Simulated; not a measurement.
# BW (Cmcm): a series of runs

The runs below take BW through projected density of states, with r2SCAN, r2SCAN+U.

Program: an electronic-structure code. These are calculated values, not measurements. Logs are shortened: lines on timing, memory, paths and dates and some standing lists are left out, and cuts for length are marked.

## Step 1: The crystal as given

The structure is orthorhombic, space group Cmcm (No. 63). The conventional cell has a = 3.162 Å, b = 8.482 Å, c = 3.095 Å, α = 90.00°, β = 90.00°, γ = 90.00°. Around W (site symmetry m2m) lie 7 B at 2.32 to 2.50 Å. B (site symmetry m2m) has 2 B at 1.86 Å as nearest neighbours.

The cell comes from a database or a generator and needn't be the stable form of this composition.

## Step 2: Projected density of states, r2SCAN

File input.yaml:

```yaml
crystal:
  lattice:
    - [1.58090606, -4.24111568, 0.0]
    - [1.58090606, 4.24111568, 0.0]
    - [0.0, 0.0, 3.0951265]
  atoms:
    - { symbol: W, position: [0.14461477, 0.85538523, 0.25] }
    - { symbol: W, position: [0.85538523, 0.14461477, 0.75] }
    - { symbol: B, position: [0.43897816, 0.56102184, 0.25] }
    - { symbol: B, position: [0.56102184, 0.43897816, 0.75] }
hamiltonian:
  xc: r2scan
  pseudopotentials: { kind: paw }
kpoints:
  mp_grid: { grid: [9, 9, 9] }
scf:
  occupations: { method: fermi_dirac, width: 0.05 }
  n_extra_bands: 10
output:
  forces: true
  stress: true
  eigenvalues: true
  dos: { projected: true, de: 0.05, nscf_kmesh: { grid: [14, 14, 14] } }
```

Potentials or basis: built-in PAW.

On the command line:

```bash
$ dft run input.yaml --threads 2 --pin off --max-ram 5632MiB --backend cpu --events-out ev --progress --plain --runs-dir out
```

The log of the run:

```text
Warning: RAYON_NUM_THREADS=2 ignored (pool sized by the plan → 2); use --threads N
scf.n_extra_bands = 10 over 17 filled bands (N_el = 34.0): the run solves 27 bands
Engine: dft, x86_64-unknown-linux-gnu
Pseudopotentials: kind: paw
Pseudopotential: W, paw, valence charge 14, recommended cutoff 500 eV (meta_gga), W.paw
Pseudopotential: B, paw, valence charge 3, recommended cutoff 500 eV (meta_gga), B.paw
Functional definition: r2SCAN
  parameter k0 = 0.174
  parameter k1 = 0.065
  parameter a1 = 4.9479
  exchange = r2scan_x(k0 = k0, k1 = k1, a1 = a1)
  correlation = r2scan_c
Crystal: 4 atoms, lattice volume = 41.504 Å³
Basis set: ecut = 500 eV, 1037 PW (Γ), exchange–correlation on 144×144×96 points (64 copies of the dense FFT grid, shifted against one another)
Bands: 27, of which v1, the nominal top of the filled ones, is band 17 counted from 1 (16 counted from 0)
Symmetry: 8 space group operations
Space group: Cmcm (ITA 63), of the structure as read, at distance tolerance 3.5e-5 Å
k-points: 125 of 729
Non-local potential: W, projectors of the file, l = 0: 3, l = 1: 2, l = 2: 2, l = 3: 1
Non-local potential: B, projectors of the file, l = 0: 2, l = 1: 2, l = 2: 1
PAW form: soft (Blöchl's): semilocal exchange-correlation on the pseudo side does not see the compensation charge
PAW frozen core: W, regenerated for the run's functional (the file was generated under x = pbe(κ = 0.804, μ = 0.2195149727645171), c = pbe(β = 0.06672455060314922))
PAW frozen core: B, regenerated for the run's functional (the file was generated under x = pbe(κ = 0.804, μ = 0.2195149727645171), c = pbe(β = 0.06672455060314922))
PAW one-centre angular grid: W, 590 points (default); XC on 160 Gauss nodes
PAW one-centre angular grid: B, 302 points (default); XC on 160 Gauss nodes
Initial density: superposition of atomic densities (neutral atoms: chi_scale 0, normalization atom), corrected by the library's trained network
Initial wavefunctions: pseudopotential atomic-orbital guess
Functional: x = r2scan, c = r2scan; τ floored in thin density (d = 2e-4 eV/Å³)
SCF iter   1: F=—  HF=-21109.106178 eV  |F-HF|=—  |Δ(HF+E_count)|=         —  Δρ=1.11e-2  dr2=6.56e-2  dr2_τ=3.41e-1  ethr=1.77e-3  ⟨swp⟩=6.0  Hψ=16408  notcnv=0  defer=14
preconditioner: auto → Kerker (q_TF=auto, 2.639 Å⁻¹)  [metal: Δε(μ)=0.046 eV  Ē_g=11.109 eV  σ=0.050 eV  W_gap=0.22  n_scr=12 (ndim 8)  ℏωp=24.5 eV  f_vac=0.000  D(μ)=1.39/eV (n_scr^D=8)]
SCF iter   2: F=—  HF=-21109.175590 eV  |F-HF|=—  |Δ(HF+E_count)|=   6.94e-2  Δρ=5.93e-3  dr2=1.38e-2  dr2_τ=5.05e-4  ethr=1.93e-4  ⟨swp⟩=2.0  Hψ=6434  notcnv=0  defer=316
SCF iter   3: F=—  HF=-21109.174728 eV  |F-HF|=—  |Δ(HF+E_count)|=   8.61e-4  Δρ=9.32e-4  dr2=2.03e-4  dr2_τ=4.80e-5  ethr=4.06e-5  ⟨swp⟩=2.0  Hψ=4874  notcnv=0  defer=316
SCF iter   4: F=—  HF=-21109.174781 eV  |F-HF|=—  |Δ(HF+E_count)|=   5.28e-5  Δρ=2.41e-4  dr2=1.50e-5  dr2_τ=1.36e-6  ethr=5.98e-7  ⟨swp⟩=2.6  Hψ=4876  notcnv=0  defer=316
SCF iter   5: F=—  HF=-21109.174790 eV  |F-HF|=—  |Δ(HF+E_count)|=   8.88e-6  Δρ=5.07e-5  dr2=6.87e-7  dr2_τ=5.21e-8  ethr=4.42e-8  ⟨swp⟩=2.7  Hψ=4981  notcnv=0  defer=316
SCF iter   6: F=-21109.174790 eV  HF=-21109.174790 eV  |F-HF|=8.69e-10  |Δ(HF+E_count)|=   1.82e-7  Δρ=4.07e-6  dr2=5.15e-9  dr2_τ=4.65e-9  ethr=2.94e-10  ⟨swp⟩=10.0  Hψ=16583  notcnv=0
SCF 1 converged in 6 iterations: F = -21109.174790 eV  dr2 = 5.15e-9
NSCF: frozen V_eff on 456 k-points
SCF converged after 6 iterations
Free energy (F): -21109.174790 eV
Harris-Foulkes:  -21109.174790 eV  (|F-HF|=8.69e-10)
Internal energy: -21109.163166 eV  (E = F + TS)
E sigma→0 (E₀):  -21109.168978 eV
Entropy (-TS):   -0.011624 eV (-2.906 meV/atom)
Fermi energy:    21.757627 eV
--- Per-component energies (eV) ---
  E_band       = -155.605220
  E_kinetic    = 1007.151265
  E_local      = -1288.637580  (includes V_loc(G=0)·N_el)
  E_nonlocal   = 23.036076
  E_hartree    = 476.179412
  E_xc         = -564.287373
  E_vxc        = -607.493460  (∫ρ·V_xc dr)
  E_paw        = -17347.010606  (= ΣΔE_a)
  E_vpaw       = -273.054948  (= ΣTr[D̂ρ^β])
  E_aug_tail   = -0.000097  (compensation charges beyond the density's cutoff)
  E_vtau       = 31.034910  (kinetic-family band-sum trace: ∫τ·v_τ [+ j·A + Jᵃ·Aᵃ] dr)
  E_ewald      = -3414.381481
  E_core_change = -1.212782  (= ΣΔE_core)
  E_smearing   = -0.011624  (= −TS)
  E_closure    = -0.000000  (closes the sum)
  Σ components = -21109.174790   (vs F -21109.174790, Δ=0.00e0)
--- Forces (eV/Å), atoms counted from 1 ---
  atom   1  W      0.00000000     0.00445082     0.00000000
  atom   2  W      0.00000000    -0.00445082     0.00000000
  atom   3  B      0.00000000     0.02525878     0.00000000
  atom   4  B      0.00000000    -0.02525878     0.00000000
  max |Σ_I F_I| component: 0.00e0 eV/Å
--- Stress (GPa, compression-positive) ---
       -1.106142       0.000000       0.000000
        0.000000      -1.255354       0.000000
        0.000000       0.000000      -0.915871
  P = ⅓ Tr σ = -1.0925 GPa (-10.925 kbar)
--- Band table (eV; the first three rows and the last of 125) ---
  k-point 0: bands = ["-54.8287", "-54.7121", "-18.9138", "-18.4982", "-18.4978", "-18.2585", "-18.0731", "-18.0588", "6.6293", "12.2035", "15.9832", "16.3632", "16.7417", "16.9457", "18.8048", "20.3286", "20.9533", "21.6840", "22.8822", "23.0411", "24.0401", "26.0236", "26.0889", "29.3025", "29.5093", "29.6678", "30.2771"]
  k-point 1: bands = ["-54.8236", "-54.7140", "-18.8869", "-18.5276", "-18.4865", "-18.2614", "-18.1251", "-18.0782", "6.8518", "12.4088", "15.4200", "16.5321", "16.5935", "17.1710", "18.5594", "19.7135", "20.9399", "21.9299", "22.8053", "23.1234", "23.9736", "26.3874", "27.1268", "28.9012", "29.1625", "29.7826", "31.2304"]
  k-point 2: bands = ["-54.8094", "-54.7199", "-18.8117", "-18.5965", "-18.4551", "-18.2713", "-18.2575", "-18.1369", "7.4871", "12.9013", "14.2752", "16.2852", "16.9377", "17.4948", "17.8955", "18.4737", "21.2027", "22.5564", "22.9919", "23.3843", "24.0660", "26.6343", "27.9448", "28.7563", "29.1296", "30.5714", "32.7886"]
  k-point 124: bands = ["-54.7613", "-54.7523", "-18.9502", "-18.9262", "-18.3778", "-18.3105", "-18.1306", "-18.1079", "9.9774", "10.9934", "14.7430", "15.8255", "17.4094", "17.6211", "17.8947", "18.6316", "20.1252", "21.1427", "21.5323", "22.2950", "24.0890", "24.5378", "30.7291", "30.7773", "31.1208", "31.9129", "32.6698"]
```

dos.tsv:

```text
# E-E_F[eV]	g_bin_mean(E)[states/eV]	N(E)
# format = dft-dos/2
# fermi_ev = 21.728977
# fermi_mp_grid = 14 14 14
# fermi_mp_shift = 0 0 0
# nscf_kmesh_grid = 14 14 14
# nscf_kmesh_shift = 0 0 0
# tetrahedron_fermi_ev = 21.736459
# g_bin_mean(E): the states in a bin one row spacing wide, centred on E, divided by that spacing. States that the method places at a single energy (under output.dos.method: tetrahedron, those of a tetrahedron whose four corners have one energy) are counted whole in the row whose bin holds that energy (on the edge of two bins, in the lower row). The sum of g_bin_mean over a run of rows, times the row spacing, is the number of states from half a spacing under the first of them to half a spacing over the last (a plain sum, not the trapezoid rule).
-77.057720	0.000000e0	0.000000e0
-77.007720	0.000000e0	0.000000e0
-76.957720	0.000000e0	0.000000e0
-76.907720	0.000000e0	0.000000e0
-76.857720	0.000000e0	0.000000e0
-76.807720	0.000000e0	0.000000e0
[... 1800 lines left out ...]
13.242280	0.000000e0	5.400000e1
13.292280	0.000000e0	5.400000e1
```

Wall time 17 s (2 threads of Intel Xeon Platinum 8375C at 2.90GHz (Ice Lake), shared host); peak memory 0.67 GiB.

What came out:

| Item | Value |
| --- | --- |
| Free energy | -21109.1748 eV |
| Pressure | -1.1 GPa |
| Largest force | 0.025 eV/Å |
| Band gap on the k mesh | none (metal or under the smearing width) |
| Density of states at the Fermi level | 1.59 states/eV per cell |

Forces in eV/Å, atoms in the order of the input:
```
W    0.000  0.004  0.000
W    0.000 -0.004  0.000
B    0.000  0.025  0.000
B    0.000 -0.025  0.000
```

States per cell in windows of 1 eV (zero at the Fermi level; states under -8 eV left out):
```
from (eV)  total  W 5d  B 2p  B 2s  W 6s  W 5p  W 5s
     -8.0   1.40  0.53  0.60  0.12  0.12  0.03  0.02
     -7.0   1.69  0.76  0.72  0.07  0.09  0.03  0.01
     -6.0   2.59  1.37  1.06  0.07  0.05  0.04  0.00
     -5.0   2.71  1.67  0.84  0.06  0.08  0.04  0.00
     -4.0   2.32  1.78  0.40  0.03  0.04  0.03  0.00
     -3.0   0.93  0.79  0.10  0.01  0.01  0.00  0.00
     -2.0   0.83  0.71  0.09  0.01  0.01  0.00  0.00
     -1.0   1.34  1.14  0.16  0.01  0.01  0.00  0.00
      0.0   1.52  1.27  0.18  0.02  0.02  0.00  0.00
      1.0   2.11  1.77  0.23  0.04  0.02  0.00  0.00
      2.0   3.24  2.66  0.40  0.07  0.04  0.00  0.00
      3.0   1.08  0.73  0.25  0.05  0.01  0.00  0.00
      4.0   1.52  0.69  0.42  0.24  0.09  0.00  0.00
      5.0   2.28  0.92  0.64  0.40  0.20  0.00  0.00
      6.0   1.85  0.57  0.60  0.30  0.25  0.00  0.01
      7.0   1.74  0.44  0.57  0.26  0.31  0.00  0.01
```

Caveat: the PAW data sets come from PBE, with cores solved anew for the run's functional, which leaves a small shift of forces and pressure; the density of states is complete only up to the lowest level of the last band computed. The run has no spin-orbit coupling, so splittings on W are missing.

## Step 3: Projected density of states, r2SCAN+U

Changes to input.yaml since step 2:

```diff
@@ -13,2 +13,3 @@
   pseudopotentials: { kind: paw }
+  hubbard: { sites: [{ species: W, l: d, u_eff: 1.0 }] }
 kpoints:
```

Potentials or basis: built-in PAW.

On the command line:

```bash
$ dft run input.yaml --threads 2 --pin off --max-ram 5632MiB --backend cpu --events-out ev --progress --plain --runs-dir out
```

Wall time 25 s (2 threads of Intel Xeon Platinum 8375C at 2.90GHz (Ice Lake), shared host); peak memory 0.94 GiB.

It converged, with:

```yaml
Free_energy: -21106.7017 eV
Pressure: -0.9 GPa
Largest_force: 0.023 eV/Å
Band_gap_on_the_k_mesh: none (metal or under the smearing width)
Density_of_states_at_the_Fermi_level: 1.55 states/eV per cell
```

Forces in eV/Å, atoms in the order of the input:
```
W    0.000 -0.016  0.000
W    0.000  0.016  0.000
B    0.000  0.023  0.000
B    0.000 -0.023  0.000
```

Stress tensor (GPa, compression positive):
```
-0.92  0.00  0.00
 0.00 -1.32  0.00
 0.00  0.00 -0.58
```

Levels at points of the mesh, in eV from the Fermi level:
| k point | band 13 | band 14 | band 15 | band 16 | band 17 | band 18 | band 19 | band 20 | band 21 | band 22 |
| --- | --- | --- | --- | --- | --- | --- | --- | --- | --- | --- |
| (0.00, 0.00, 0.00) | -5.03 | -4.82 | -2.88 | -1.46 | -0.82 | -0.10 | 1.10 | 1.35 | 2.26 | 4.27 |

States per cell in windows of 0.5 eV (zero at the Fermi level; states under -8 eV left out):
| from (eV) | total | W 5d | B 2p | B 2s | W 6s | W 5p | W 5s |
| --- | --- | --- | --- | --- | --- | --- | --- |
| -8.0 | 0.56 | 0.20 | 0.23 | 0.06 | 0.05 | 0.01 | 0.01 |
| -7.5 | 0.84 | 0.33 | 0.36 | 0.06 | 0.07 | 0.02 | 0.01 |
| -7.0 | 0.66 | 0.29 | 0.28 | 0.04 | 0.04 | 0.01 | 0.00 |
| -6.5 | 1.04 | 0.48 | 0.45 | 0.04 | 0.05 | 0.02 | 0.00 |
| -6.0 | 0.84 | 0.41 | 0.36 | 0.03 | 0.02 | 0.01 | 0.00 |
| -5.5 | 1.74 | 0.95 | 0.69 | 0.04 | 0.03 | 0.03 | 0.00 |
| -5.0 | 1.56 | 0.92 | 0.53 | 0.03 | 0.03 | 0.02 | 0.00 |
| -4.5 | 1.20 | 0.78 | 0.31 | 0.02 | 0.05 | 0.02 | 0.00 |
| -4.0 | 1.42 | 1.05 | 0.26 | 0.02 | 0.03 | 0.02 | 0.00 |
| -3.5 | 0.89 | 0.71 | 0.13 | 0.01 | 0.01 | 0.01 | 0.00 |
| -3.0 | 0.60 | 0.51 | 0.06 | 0.01 | 0.01 | 0.00 | 0.00 |
| -2.5 | 0.33 | 0.28 | 0.03 | 0.00 | 0.00 | 0.00 | 0.00 |
| -2.0 | 0.32 | 0.28 | 0.03 | 0.00 | 0.00 | 0.00 | 0.00 |
| -1.5 | 0.51 | 0.44 | 0.05 | 0.00 | 0.00 | 0.00 | 0.00 |
| -1.0 | 0.63 | 0.53 | 0.08 | 0.00 | 0.00 | 0.00 | 0.00 |
| -0.5 | 0.71 | 0.60 | 0.09 | 0.01 | 0.00 | 0.00 | 0.00 |
| 0.0 | 0.70 | 0.59 | 0.09 | 0.01 | 0.01 | 0.00 | 0.00 |
| 0.5 | 0.78 | 0.64 | 0.09 | 0.01 | 0.01 | 0.00 | 0.00 |
| 1.0 | 0.84 | 0.71 | 0.09 | 0.01 | 0.01 | 0.00 | 0.00 |
| 1.5 | 1.25 | 1.05 | 0.14 | 0.02 | 0.01 | 0.00 | 0.00 |
| 2.0 | 1.58 | 1.31 | 0.18 | 0.04 | 0.02 | 0.00 | 0.00 |
| 2.5 | 1.66 | 1.36 | 0.21 | 0.04 | 0.02 | 0.00 | 0.00 |
| 3.0 | 0.62 | 0.46 | 0.12 | 0.02 | 0.01 | 0.00 | 0.00 |
| 3.5 | 0.52 | 0.33 | 0.13 | 0.03 | 0.01 | 0.00 | 0.00 |
| 4.0 | 0.66 | 0.32 | 0.19 | 0.09 | 0.02 | 0.00 | 0.00 |
| 4.5 | 0.87 | 0.37 | 0.23 | 0.16 | 0.07 | 0.00 | 0.00 |
| 5.0 | 1.11 | 0.46 | 0.30 | 0.21 | 0.09 | 0.00 | 0.00 |
| 5.5 | 1.17 | 0.46 | 0.34 | 0.19 | 0.11 | 0.00 | 0.00 |
| 6.0 | 0.97 | 0.32 | 0.32 | 0.15 | 0.11 | 0.00 | 0.00 |
| 6.5 | 0.87 | 0.24 | 0.27 | 0.15 | 0.14 | 0.00 | 0.00 |
| 7.0 | 0.86 | 0.23 | 0.27 | 0.13 | 0.16 | 0.00 | 0.00 |
| 7.5 | 0.88 | 0.21 | 0.30 | 0.12 | 0.15 | 0.00 | 0.00 |

Eigenvalues of the final occupation matrices:
| site | spin | trace | eigenvalues |
| --- | --- | --- | --- |
| site 1 | 1 | 2.49 | 0.42 0.44 0.54 0.54 0.54 |
| site 2 | 1 | 2.49 | 0.42 0.44 0.54 0.54 0.54 |

Caveat: U without spin polarisation on a metal has little footing; the PAW data sets come from PBE, with cores solved anew for the run's functional, which leaves a small shift of forces and pressure; the U is typed as a test and isn't derived for this compound; the density of states is complete only up to the lowest level of the last band computed. The run has no spin-orbit coupling, so splittings on W are missing.

## Step 4: Projected density of states, r2SCAN+U

Changes to input.yaml since step 3:

```diff
@@ -13,3 +13,3 @@
   pseudopotentials: { kind: paw }
-  hubbard: { sites: [{ species: W, l: d, u_eff: 1.0 }] }
+  hubbard: { sites: [{ species: W, l: d, u_eff: 2.0 }] }
 kpoints:
@@ -24 +24,5 @@
   dos: { projected: true, de: 0.05, nscf_kmesh: { grid: [14, 14, 14] } }
+  write_density: true
+  write_potential: true
+  elf: true
+  volumetric_format: npy
```

On the command line:

```bash
$ dft run input.yaml --threads 2 --pin off --max-ram 5632MiB --backend cpu --events-out ev --progress --plain --runs-dir out
```

Wall time 24 s (2 threads of Intel Xeon Platinum 8375C at 2.90GHz (Ice Lake), shared host); peak memory 1 GiB.

It converged, with:

```yaml
Free_energy: -21104.2336 eV
Pressure: -0.7 GPa
Largest_force: 0.038 eV/Å
Band_gap_on_the_k_mesh: none (metal or under the smearing width)
Density_of_states_at_the_Fermi_level: 1.51 states/eV per cell
```

Forces on the atoms (eV/Å):
```
W    0.000 -0.038  0.000
W    0.000  0.038  0.000
B    0.000  0.022  0.000
B    0.000 -0.022  0.000
```

Stress tensor (GPa, compression positive):
```
-0.63  0.00  0.00
 0.00 -1.39  0.00
 0.00  0.00 -0.19
```

Levels at points of the mesh, in eV from the Fermi level:
```tsv
k point	band 15	band 16	band 17	band 18	band 19	band 20
(0.00, 0.00, 0.00)	-2.78	-1.50	-0.84	-0.13	1.07	1.44
```

States per cell in windows of 0.5 eV (zero at the Fermi level; states under -8 eV left out):
```csv
from (eV),total,W 5d,B 2p,B 2s,W 6s,W 5p,W 5s
-8.0,0.57,0.20,0.24,0.06,0.05,0.01,0.01
-7.5,0.84,0.32,0.36,0.06,0.07,0.02,0.01
-7.0,0.66,0.29,0.28,0.04,0.04,0.01,0.00
-6.5,1.04,0.48,0.45,0.04,0.05,0.02,0.00
-6.0,0.85,0.41,0.37,0.03,0.02,0.01,0.00
-5.5,1.72,0.94,0.67,0.04,0.03,0.03,0.00
-5.0,1.54,0.92,0.53,0.03,0.03,0.02,0.00
-4.5,1.27,0.84,0.32,0.02,0.05,0.02,0.00
-4.0,1.42,1.05,0.27,0.02,0.03,0.03,0.00
-3.5,0.86,0.69,0.13,0.01,0.01,0.01,0.00
-3.0,0.60,0.51,0.06,0.01,0.01,0.00,0.00
-2.5,0.33,0.28,0.03,0.00,0.00,0.00,0.00
-2.0,0.32,0.28,0.03,0.00,0.00,0.00,0.00
-1.5,0.50,0.43,0.05,0.00,0.00,0.00,0.00
-1.0,0.62,0.53,0.08,0.00,0.00,0.00,0.00
-0.5,0.72,0.61,0.09,0.00,0.00,0.00,0.00
0.0,0.68,0.56,0.08,0.01,0.01,0.00,0.00
0.5,0.76,0.63,0.09,0.01,0.01,0.00,0.00
1.0,0.84,0.70,0.09,0.01,0.01,0.00,0.00
1.5,1.25,1.05,0.14,0.02,0.01,0.00,0.00
2.0,1.54,1.27,0.18,0.04,0.02,0.00,0.00
2.5,1.66,1.36,0.21,0.04,0.02,0.00,0.00
3.0,0.71,0.54,0.13,0.02,0.01,0.00,0.00
3.5,0.52,0.32,0.13,0.04,0.01,0.00,0.00
4.0,0.66,0.32,0.19,0.09,0.02,0.00,0.00
4.5,0.88,0.38,0.23,0.16,0.07,0.00,0.00
5.0,1.12,0.46,0.31,0.21,0.09,0.00,0.00
5.5,1.17,0.46,0.34,0.19,0.11,0.00,0.00
6.0,0.96,0.31,0.32,0.15,0.11,0.00,0.00
6.5,0.87,0.24,0.27,0.15,0.14,0.00,0.00
7.0,0.86,0.23,0.27,0.13,0.16,0.00,0.00
7.5,0.87,0.21,0.29,0.12,0.15,0.00,0.00
```

Eigenvalues of the final occupation matrices:
```csv
site,spin,trace,eigenvalues
site 1,1,2.49,0.42 0.43 0.54 0.55 0.55
site 2,1,2.49,0.42 0.43 0.54 0.55 0.55
```

Caveat: U without spin polarisation on a metal has little footing; the PAW data sets come from PBE, with cores solved anew for the run's functional, which leaves a small shift of forces and pressure; the U is typed as a test and isn't derived for this compound; the density of states is complete only up to the lowest level of the last band computed. The run has no spin-orbit coupling, so splittings on W are missing.

## Step 5: Overview

| level | U | hubbard projectors | double counting | gap on the mesh (eV) | pressure (GPa) | largest force (eV/Å) |
| --- | --- | --- | --- | --- | --- | --- |
| r2SCAN | - | - | - | none | -1.1 | 0.03 |
| r2SCAN+U | W d U = 1 eV | ortho-atomic (the default) | fll (the default) | none | -0.9 | 0.02 |
| r2SCAN+U | W d U = 2 eV | ortho-atomic (the default) | fll (the default) | none | -0.7 | 0.04 |

Alike in all rows: task projected density of states; potentials or basis built-in PAW; no spin polarisation; cell as given; k mesh 9 × 9 × 9; cutoff (eV) 500; smearing fermi-dirac 0.05 eV.

Every run on the cell as given and a fine mesh finds a metal. The pressure there spans -1.1 GPa (r2SCAN) to -0.7 GPa (r2SCAN+U); a positive pressure means that this level wants a larger cell, a negative one a smaller.

Caveats: the PAW data sets come from PBE, with cores solved anew for the run's functional, which leaves a small shift of forces and pressure; the density of states is complete only up to the lowest level of the last band computed; U without spin polarisation on a metal has little footing (some runs); the U is typed as a test and isn't derived for this compound (some runs).

Total energies depend on the potentials used, so only differences within one code and one set of settings carry meaning.
